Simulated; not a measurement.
# AlP with indium replacing Al: Gradients around a point defect

Defect: indium replacing Al, neutral cell, 54 atoms; a supercell of AlP (zinc blende type, F-43m) built from a COD entry (the entry's cell lengths or inner coordinates differ somewhat from later room-temperature determinations), with all atoms left at the host's positions.

Space group F-43m (No. 216); a = 16.3530 Å.

| site | Wyckoff | site symmetry | x | y | z |
| --- | --- | --- | --- | --- | --- |
| In | 4a | -43m | 0.0000 | 0.0000 | 0.0000 |
| Al2 | 48h | ..m | 0.1667 | 0.0000 | 0.1667 |
| Al5 | 16e | .3m | 0.3333 | 0.8333 | 0.1667 |
| Al9 | 16e | .3m | 0.6667 | 0.6667 | 0.3333 |
| Al15 | 24f | 2.mm | 0.5000 | 0.6667 | 0.5000 |
| P28 | 16e | .3m | 0.0833 | 0.9167 | 0.0833 |
| P29 | 24g | 2.mm | 0.2500 | 0.9167 | 0.2500 |
| P33 | 48h | ..m | 0.5833 | 0.7500 | 0.4167 |
| P41 | 16e | .3m | 0.4167 | 0.5833 | 0.4167 |
| P54 | 4c | -43m | 0.7500 | 0.2500 | 0.7500 |

One atom of each set is listed; the run and its k-mesh use a cell of 54 atoms with edges of 11.56, 11.56, 11.56 Å.

Level of theory: DFT, PBE, plane waves and PAW, scalar-relativistic, 420 eV cutoff, Γ-centred 2×2×2 k-points, Fermi–Dirac smearing 0.01 eV.

V_zz is the principal component of the electric field gradient with the largest magnitude, η = (V_xx − V_yy)/V_zz and C_Q = eQV_zz/h.

Moments used: Q(115In) = 772.0 mb; Q(27Al) = 146.6 mb. A dash for C_Q marks nuclei without such a moment.

**Question.** What gradients do the nuclei at and around the defect feel?

**Answer.** The run is not spin-polarised.

```json
{"site": "In", "atoms alike": "1", "distance (Å)": "0.00", "V_zz (10²¹ V/m²)": "0.00", "η": "–", "C_Q (MHz)": "0"}
{"site": "P28", "atoms alike": "4", "distance (Å)": "2.36", "V_zz (10²¹ V/m²)": "0.57", "η": "0.00", "C_Q (MHz)": "–"}
{"site": "Al2", "atoms alike": "12", "distance (Å)": "3.85", "V_zz (10²¹ V/m²)": "0.026", "η": "0.84", "C_Q (MHz)": "0.092"}
{"site": "P33", "atoms alike": "12", "distance (Å)": "4.52", "V_zz (10²¹ V/m²)": "0.067", "η": "0.56", "C_Q (MHz)": "–"}
{"site": "Al15", "atoms alike": "6", "distance (Å)": "5.45", "V_zz (10²¹ V/m²)": "0.007", "η": "0.49", "C_Q (MHz)": "0.026"}
{"site": "P29", "atoms alike": "6", "distance (Å)": "5.94", "V_zz (10²¹ V/m²)": "-0.078", "η": "0.13", "C_Q (MHz)": "–"}
{"site": "Al5", "atoms alike": "4", "distance (Å)": "6.68", "V_zz (10²¹ V/m²)": "0.011", "η": "0.00", "C_Q (MHz)": "0.040"}
{"site": "Al9", "atoms alike": "4", "distance (Å)": "6.68", "V_zz (10²¹ V/m²)": "-0.005", "η": "0.00", "C_Q (MHz)": "-0.019"}
{"site": "P41", "atoms alike": "4", "distance (Å)": "7.08", "V_zz (10²¹ V/m²)": "-0.024", "η": "0.00", "C_Q (MHz)": "–"}
{"site": "P54", "atoms alike": "1", "distance (Å)": "7.08", "V_zz (10²¹ V/m²)": "0.00", "η": "–", "C_Q (MHz)": "–"}
```

In the pure host every site is cubic and has no gradient, so all of these come from the defect and its images; values under about 0.05 can also be numerical noise.

The impurity has 4 P at 2.36 Å.

The defect repeats with the cell of 54 atoms, so it feels its images. P29, Al5, Al9, P41 and P54 lie about as near to a second image as to the first, so V_zz and η there (zeros too) aren't those beside a lone defect. Without spin–orbit coupling (the program notes it for In) the gradients can shift by some per cent, and by up to a factor of two, as the program warns. The neighbours have not yet relaxed around the defect (largest force 2.0 eV/Å), and relaxing can change the values around it severalfold.

Timing: the run behind this (54 atoms in its input) took 54 s of wall time on one thread of Arm Neoverse V2, with a peak memory of 1.6 GiB. Launch command: `dft run input.yaml --threads 1 --pin off --max-ram 3072MiB --backend cpu --events-out ev --progress --plain --runs-dir out`. The machine was shared, so the time is rough. The program was a development build.
